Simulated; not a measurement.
Theory: DFT PBE, scalar-relativistic, plane waves, PAW. All cells share a 420 eV cutoff and Γ-centred k meshes spaced at most about 0.3 Å⁻¹ (about 0.25 or finer for metals, 2π included). No spin polarisation.

Temperature and zero-point effects are left out.

Task: Order these relaxed structures of Nb2B3 by energy, lowest first, with the energy over the lowest of them.
1.

```xyz
5
Lattice="4.5180 0.0000 0.0000 0.0000 2.1471 2.8545 0.0000 -2.1471 2.8545" Properties=species:S:1:pos:R:3 pbc="T T T"
Nb    2.2590    0.0000    2.1637
Nb    0.0000    0.0000    3.8640
B     3.1433    0.0000    0.1282
B     1.3748    0.0000    0.1282
B     0.0000    0.0000    1.3298
```

2.

```xyz
10
Lattice="1.6564 -9.7648 0.0000 1.6564 9.7648 0.0000 0.0000 0.0000 3.1339" Properties=species:S:1:pos:R:3 pbc="T T T"
Nb    1.6564   -1.3455    0.7835
Nb    1.6564    1.3455    2.3504
Nb    1.6564    3.9540    0.7835
Nb    1.6564   -3.9540    2.3504
B     1.6564   -9.3172    0.7835
B     1.6564    9.3172    2.3504
B     1.6564   -7.5067    0.7835
B     1.6564    7.5067    2.3504
B     1.6564    6.5420    0.7835
B     1.6564   -6.5420    2.3504
```

Result: 2 (0 meV/atom), 1 (629 meV/atom). Forms: cell 2 Cmcm; cell 1 Amm2. Counting B atoms around Nb (those within 1.25 times the shortest such distance or 1.15 times the sum of covalent radii; a plus sign parts nearer from farther groups; a slash parts the counts of unlike sites): cell 2 has Nb 7/12; cell 1 has Nb 8/2+7. Cell 2 and cell 1 both hold B–B chains. Origin: cell 1, invented, then shaken at random and relaxed again; cell 2, reached from a Materials Project cell.

Cells relaxed within their symmetry can be saddle points. Some structure types and database cells were kept out of the candidates from the start, so a known form may be missing.
